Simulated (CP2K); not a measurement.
V:

```
CELL_PARAMETERS angstrom
2.62293 0.00000 0.00000
-0.87431 2.47292 0.00000
-0.87431 -1.23646 2.14161
ATOMIC_POSITIONS crystal
V 0.00000 0.00000 0.00000
```

Program: CP2K 2026.2. Alike in all runs: task band structure; spin collinear, ferromagnetic start; cell as given; k mesh 12 × 12 × 12.

Task: Order these runs on this cell by their pressure, lowest first.
A. level PBEsol; potentials or basis POTENTIAL_UZH V GTH-PBE-q13; TZVP-MOLOPT-PBE-GTH basis; smearing fermi-dirac 0.1 eV; EPS_DEFAULT 1.0E-9; basis sets V TZVP-MOLOPT-PBE-GTH-q13; potentials V GTH-PBE-q13 of POTENTIAL_UZH; points a segment of the path (NPOINTS) 10; bands added on the path 4
B. level LDA; potentials or basis GTH_POTENTIALS V GTH-PADE-q13; TZVP-MOLOPT-PBE-GTH basis; smearing fermi-dirac 0.05 eV; EPS_DEFAULT 1.0E-9; basis sets V TZVP-MOLOPT-PBE-GTH-q13; potentials V GTH-PADE-q13 of GTH_POTENTIALS; points a segment of the path (NPOINTS) 8; bands added on the path 2
C. level r2SCAN; potentials or basis POTENTIAL_UZH V GTH-SCAN-q13; TZVP-MOLOPT-SCAN-GTH basis; smearing fermi-dirac 0.05 eV; EPS_DEFAULT 1.0E-10; basis sets V TZVP-MOLOPT-SCAN-GTH-q13; potentials V GTH-SCAN-q13 of POTENTIAL_UZH; points a segment of the path (NPOINTS) 6; bands added on the path 2

Result: B (-16.8 GPa), A (-10.8 GPa), C (-5.5 GPa).

Caveats: the basis of atomic orbitals isn't converged, which shifts pressures, moduli and gaps; the potentials were made for another functional, which shifts forces and pressure (some runs).

Runs at the PBE level aren't shown here.

Wall-clock times: PBEsol band structure, 3.2 min; LDA band structure, 3.5 min; r2SCAN band structure, 15 min. They ran on 2 threads of Intel Xeon 6975P-C (Granite Rapids). Launch command: `OMP_NUM_THREADS=2 cp2k.psmp -i v_bands.inp -o v_bands.out`. The times give a sense of scale, and aren't a controlled comparison. The hosts were shared, so the times are rough.
